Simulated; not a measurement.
**How much do the gradients of InSbO4 depend on the method?**

Cell: a computed structure from the Materials Project (it need not be an observed phase), atoms as given.

```
CELL_PARAMETERS angstrom
7.52199 0.00000 0.00000
0.00000 5.24456 0.00000
-1.39833 0.00000 7.30062
ATOMIC_POSITIONS crystal
In 0.84173 0.74183 0.64127
In 0.15827 0.25817 0.35873
In 0.15827 0.24183 0.85873
In 0.84173 0.75817 0.14127
Sb 0.66856 0.24727 0.81413
Sb 0.33144 0.75273 0.18587
Sb 0.33144 0.74727 0.68587
Sb 0.66856 0.25273 0.31413
O 0.80716 0.55403 0.89618
O 0.19284 0.44597 0.10382
O 0.19284 0.05403 0.60382
O 0.80716 0.94597 0.39618
O 0.89948 0.06860 0.81421
O 0.10052 0.93140 0.18579
O 0.10052 0.56860 0.68579
O 0.89948 0.43140 0.31421
O 0.67747 0.39544 0.56349
O 0.32253 0.60456 0.43651
O 0.32253 0.89544 0.93651
O 0.67747 0.10456 0.06349
O 0.43342 0.42174 0.80617
O 0.56658 0.57826 0.19383
O 0.56658 0.92174 0.69383
O 0.43342 0.07826 0.30617
```

Atom numbers follow the list; atoms alike are taken as one site, whose name carries the number of the first.

First run. The numbers come from a DFT calculation (PBE, plane waves and PAW, scalar-relativistic, 420 eV cutoff, Γ-centred 4×5×4 k-points, Fermi–Dirac smearing 0.02 eV).

```
site  atom  V_zz (10²¹ V/m²)     η
  In     1             -6.71  0.64
  Sb     5              6.36  0.34
  O9     9             -9.97  0.83
 O13    13             -9.10  0.70
 O17    17            -11.08  0.75
 O21    21             11.62  0.98
```

Second run. The same atoms and settings, except that the functional is r2SCAN and the cutoff is 500 eV.

(1) Given the first result, estimate the second.

## Answers

(1) 

| site | atom | V_zz | η | change of V_zz |
| --- | --- | --- | --- | --- |
| In | 1 | -6.80 | 0.63 | -0.09 |
| Sb | 5 | 6.56 | 0.34 | +0.20 |
| O9 | 9 | -9.75 | 0.87 | +0.22 |
| O13 | 13 | -8.86 | 0.76 | +0.24 |
| O17 | 17 | -10.97 | 0.77 | +0.11 |
| O21 | 21 | 11.68 | 0.96 | +0.06 |

The largest change of V_zz is on O13, from -9.10 to -8.86. In per cent, |V_zz| changes by +1 on In, +3 on Sb, -3 to +1 on O (all sites that start above 0.5).

Without spin–orbit coupling (the program notes it for In and Sb) the gradients can shift by some per cent, and by up to a factor of two, as the program warns. With these PAW files V_zz is typically within 2 to 3 % of all-electron values, but misses above 10 % occur on Sb.
For the first run: At this cell the PBE pressure is 8 GPa, so with PBE the cell would grow if it were relaxed. The entry's cell may itself be off. The largest force is 0.3 eV/Å, so the atoms aren't at the calculated equilibrium and relaxing them would move these values.

Timing: of two timed runs behind this (inputs of 24 atoms), the shorter needed 58 s of wall time and the longer 1.8 min, on 2 threads of Arm Neoverse V1. Launch command: `dft run input.yaml --threads 2 --pin off --max-ram 5120MiB --backend cpu --events-out ev --progress --plain --runs-dir out`. The hosts were shared, and the program was a development build.
